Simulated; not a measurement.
# How far is PAW off for CaNiH3?

```yaml
crystal:
  lattice:
    - [3.55100, 0.00000, 0.00000]
    - [0.00000, 3.55100, 0.00000]
    - [0.00000, 0.00000, 3.55100]
  atoms:
    - { symbol: Ca, position: [0.50000, 0.50000, 0.50000] }
    - { symbol: Ni, position: [0.00000, 0.00000, 0.00000] }
    - { symbol: H, position: [0.50000, 0.00000, 0.00000] }
    - { symbol: H, position: [0.00000, 0.50000, 0.00000] }
    - { symbol: H, position: [0.00000, 0.00000, 0.50000] }
```

Atom numbers follow the list: Ca1, Ni2, H3, H4, H5.

The cell is COD entry 1528847, as deposited and not checked against the literature; nothing was relaxed.

Methods: DFT, PBE, PAW with the program's default frozen-core files, scalar-relativistic; DFT, PBE, all-electron PAW with datasets made for the crystal, scalar-relativistic; DFT, PBE, all-electron LAPW, scalar-relativistic.

For PAW: a Γ-centred 10×10×10 k mesh, Fermi–Dirac smearing of 0.08 eV, cutoff 420 eV, spin-polarised from start moments Ni2 1.5 μB (the moments died away, and the run ended non-magnetic). The crystal-made all-electron datasets (AE datasets) take a cutoff of 380 eV at this cell. LAPW targets a basis error of 0.5 meV/atom. The runs share mesh, smearing and spin set-up. Plane-wave (PAW) pressures include the program's estimate of the Pulay term.

Stress and pressure are positive in compression.

Levels count from the Fermi level.

| quantity | PAW | AE datasets | LAPW |
| --- | --- | --- | --- |
| pressure (GPa) | -1.85 | -1.86 | -1.86 |
| highest filled level at M (eV) | -1.482 | -1.481 | -1.481 |
| lowest empty level at M (eV) | 1.704 | 1.704 | 1.704 |
| highest filled level at X (eV) | -1.661 | -1.660 | -1.660 |
| lowest empty level at X (eV) | 1.480 | 1.480 | 1.480 |
| highest filled level at Γ (eV) | -1.830 | -1.829 | -1.829 |
| lowest empty level at Γ (eV) | 1.171 | 1.172 | 1.172 |

PAW's pressure differs from the LAPW value by about 0.01 GPa or less. Datasets made for the crystal and LAPW share parts of one code, so their agreement isn't an independent check.

Run times: 3 timed runs behind this (inputs of 5 atoms) needed 22 to 37 s of wall time each, on 2 threads (processor not recorded). The program was a development build.
